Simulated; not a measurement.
**NbRu3 (Pm-3m): electronic heat capacity and spin susceptibility from the density of states**

All numbers below come from DFT PBEsol, scalar-relativistic, plane waves, PAW.

Settings: cutoff 420 eV, Γ-centred mesh 12×12×12 on the computed 4-atom cell, Gaussian smearing of 0.10 eV; no spin polarisation.

Relaxed cell: Pm-3m, a = 3.851 Å, b = 3.851 Å, c = 3.851 Å, α = 90.00°, β = 90.00°, γ = 90.00°, 4 atoms in the primitive cell. Whether it is the stable form of this composition wasn't checked.

The density of states at the Fermi level is 4.265 states/eV in the cell of 4 atoms (1 formula unit; both spins, tetrahedra on a 18×18×18 mesh). Averaged over bins of 0.1 eV the density runs from 3.9 to 5.4 states/eV within 0.2 eV of the Fermi level, so the figure hangs on the exact place of that level.

Problem. What Sommerfeld coefficient and Pauli susceptibility does this give?

Solution. Per formula unit N(E_F) = 4.265 states/eV. γ = (π²/3) k_B² N(E_F) N_A = 2.357 mJ/(mol K²) per state/eV, so γ = 10.1 mJ/(mol K²), a mole of formula units. χ_P = μ_B² N(E_F) N_A = 3.23×10⁻⁵ emu/mol per state/eV gives 13.8×10⁻⁵ emu/mol. This is the bare band result: a measured γ of the same phase is as a rule larger by a factor 1 + λ from phonons and spin fluctuations, the spin part of χ is larger by the Stoner factor, and a measured χ also holds orbital and core terms. N(E_F) at one energy is sensitive to the mesh where the density of states has sharp peaks.

Cost: 1 run of about 0.76 core-minutes, on Arm Neoverse V2 (shared hosts).